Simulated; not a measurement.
Property card for NaGa₄

Theory: DFT PBEsol, scalar-relativistic, plane waves, PAW.

Cutoff 420 eV; k points 12×12×12 on the computed 5-atom cell (Γ-centred); Gaussian smearing, width 0.10 eV; no spin polarisation.

The structure is relaxed at this level of theory with its symmetry kept. Whether it is the stable form of this composition wasn't checked.

Space group I4/mmm (No. 139). a = 4.184 Å, b = 4.184 Å, c = 11.154 Å, α = 90.00°, β = 90.00°, γ = 90.00°
| atom | site | symmetry | x | y | z |
| --- | --- | --- | --- | --- | --- |
| Na | 2a | 4/mmm | 0.0000 | 0.0000 | 0.0000 |
| Ga | 4e | 4mm | 0.0000 | 0.0000 | 0.3895 |
| Ga | 4d | -4m2 | 0.0000 | 0.5000 | 0.2500 |

```json
{
 "Space group": "I4/mmm (No. 139)",
 "Volume per atom": "19.53 Å³",
 "Formation energy from the elements' standard states (uncorrected)": "-0.147 eV/atom",
 "Kohn–Sham band gap": "none (metal)",
 "Density of states at the Fermi level": "0.89 states/eV per cell",
 "Löwdin character within 0.5 eV of the Fermi level": "Ga 4p 78 %, Ga 4s 18 %",
 "Bulk modulus": "48 GPa",
 "Its pressure derivative": "4.7",
 "Bader charges (e)": "Na (1 in the cell) 0.81, Ga (2 in the cell) -0.31, Ga (2 in the cell) -0.10"
}
```

Run times: 11 of the runs behind this needed 2.2 s to 3.1 min of wall time each (median 1.8 min), on 1 to 4 threads of AMD EPYC 7R43 (Zen 3) or Arm Neoverse V1 (where recorded). Some hosts were shared, and the program was a development build.
